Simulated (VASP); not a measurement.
Input of a VASP 6.6.1 run:

run.py

```python
from ase.calculators.vasp import Vasp
from ase.filters import UnitCellFilter
from ase.io import read
from ase.optimize import BFGS

atoms = read('POSCAR')
calc = Vasp(
    directory='calc',
    xc='rpbe',
    pp='PBE',
    setups={'base': 'minimal', 'O': '_s'},
    prec='Accurate',
    encut=480,
    ediff=1e-07,
    ismear=-1,
    sigma=0.1,
    lreal=False,
    lasph=True,
    nelm=60,
    algo='Normal',
    isif=2,
    lwave=False,
    lcharg=False,
    ivdw=13,
    kpts=[8, 8, 8],
    gamma=True,
)
atoms.calc = calc
opt = BFGS(UnitCellFilter(atoms), trajectory='relax.traj')
converged = opt.run(fmax=0.005, steps=40)
print('converged:', converged)

print('energy (eV):', atoms.get_potential_energy())
print('free energy (eV):', atoms.get_potential_energy(force_consistent=True))
print('forces (eV/A):')
print(atoms.get_forces())
print('stress (eV/A^3, Voigt):', atoms.get_stress())
print('Fermi level (eV):', calc.get_fermi_level())
print('cell (A, degrees):', atoms.cell.cellpar())
print('volume (A^3):', atoms.get_volume())
print('scaled positions:')
print(atoms.get_scaled_positions())
```

File POSCAR:

```
BaO
1.0
    0.0000000000      2.7500000000      2.7500000000
    2.7500000000      0.0000000000      2.7500000000
    2.7500000000      2.7500000000      0.0000000000
Ba O
1 1
Direct
    0.0000000000      0.0000000000      0.0000000000
    0.5000000000      0.5000000000      0.5000000000
```

Potentials or basis: VASP PAW PBE potentials, release 64 (Ba_sv, O_s).

The run is started by

```console
$ python run.py
```

(1) Estimate the dispersion energy per atom.

(2) Predict the relaxed cell.

(3) Estimate the band gap on the k mesh.

## Answers

(1) -0.326 eV.

(2) a = 3.969 Å, b = 3.969 Å, c = 3.969 Å, α = 60.00°, β = 60.00°, γ = 60.00°.

(3) 2.22 eV, direct.

Caveat: the PAW data sets were made with another functional, which shifts forces and pressure a little; spin-orbit coupling is left out, which moves the levels of the heavy elements.

The RPBE+D4 cell relaxation behind this (2 atoms in its input) needed 30 s of wall time on one MPI rank of Intel Xeon 6975P-C (Granite Rapids). The host was shared with other jobs.
